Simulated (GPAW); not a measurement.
# GdMg: single point with PBE

GdMg:

```
Gd Mg
1.0
     3.82400    0.00000    0.00000
     0.00000    3.82400    0.00000
     0.00000    0.00000    3.82400
Gd Mg
1 1
Direct
  0.00000 0.00000 0.00000
  0.50000 0.50000 0.50000
```

```json
{"Program": "GPAW 26.7.0", "Task": "single point", "Functional": "PBE", "Potentials or basis": "GPAW PAW data sets (gpaw-data 1.2.1)", "Cutoff": "800 eV", "Basis": "pw", "k mesh": "7 × 7 × 7", "Occupations": "fermi-dirac, width 0.05 eV", "Spin": "collinear spin, ferromagnetic start", "Starting moments": "[8.5, 0.0] μB", "Maxiter": "150"}
```

```yaml
Pressure: 0.2 GPa
Band_gap_on_the_k_mesh: none (metal or under the smearing width)
Net_moment: 7.57 μB per cell
Site_moments: Gd +6.97; Mg -0.00 μB
```

Levels at points of the mesh, in eV from the Fermi level:
Spin up:
| k point | band 14 | band 15 | band 16 | band 17 | band 18 | band 19 | band 20 | band 21 | band 22 | band 23 |
| --- | --- | --- | --- | --- | --- | --- | --- | --- | --- | --- |
| (0.00, 0.00, 0.00) | -4.69 | -4.69 | -4.67 | -0.73 | -0.73 | 3.38 | 3.38 | 3.38 | 4.70 | 4.70 |
Spin down:
| k point | band 8 | band 9 | band 10 | band 11 | band 12 | band 13 |
| --- | --- | --- | --- | --- | --- | --- |
| (0.00, 0.00, 0.00) | -20.29 | -5.36 | 0.24 | 0.24 | 0.49 | 0.49 |

It took 58 s on 1 thread of Arm Neoverse V1, with other jobs on the host, peak memory 0.25 GiB.

Caveat: one-centre terms of the f shell are cut off; spin-orbit coupling is left out, which moves the levels of the heavy elements; without U or exact exchange the f levels are misplaced, which can shift volumes. The state reached can hang on the start; a lower one may exist.
